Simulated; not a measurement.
Here is a calculation.

input.yaml

```yaml
crystal:
  lattice:
    - [0.0, 2.7793363473, 2.7793363473]
    - [2.7793363473, 0.0, 2.7793363473]
    - [2.7793363473, 2.7793363473, 0.0]
  atoms:
    - { symbol: Sn, position: [0.500493, 0.496946, 0.495588] }
    - { symbol: P, position: [-0.01453, 0.020264, 0.005915] }
hamiltonian:
  xc: pbe
  pseudopotentials: { kind: paw }
kpoints:
  mp_grid: { grid: [8, 8, 8] }
scf:
  occupations: { method: fermi_dirac, width: 0.05 }
output:
  forces: true
  stress: true
  eigenvalues: true
  write_density: true
  write_potential: true
  elf: true
  volumetric_format: npy
```

Potentials or basis: built-in PAW.

The run is started by

```bash
$ dft run input.yaml --threads 1 --pin off --max-ram 2560MiB --backend cpu --events-out ev --progress --plain --runs-dir out
```

Estimate the pressure.

1.6 GPa.

Predict the largest force.

0.164 eV/Å.

Estimate the band gap on the k mesh.

none (metal or under the smearing width).

Stress tensor (GPa, compression positive):
```
 2.35 -0.03  0.05
-0.03  1.21 -0.01
 0.05 -0.01  1.26
```

Timing: a run of the PBE single point behind this (2 atoms in its input) took 16 s (wall time) on one thread of Intel Xeon at 2.3 GHz, with a peak memory of 0.49 GiB. The host was shared, and the program was a development build.
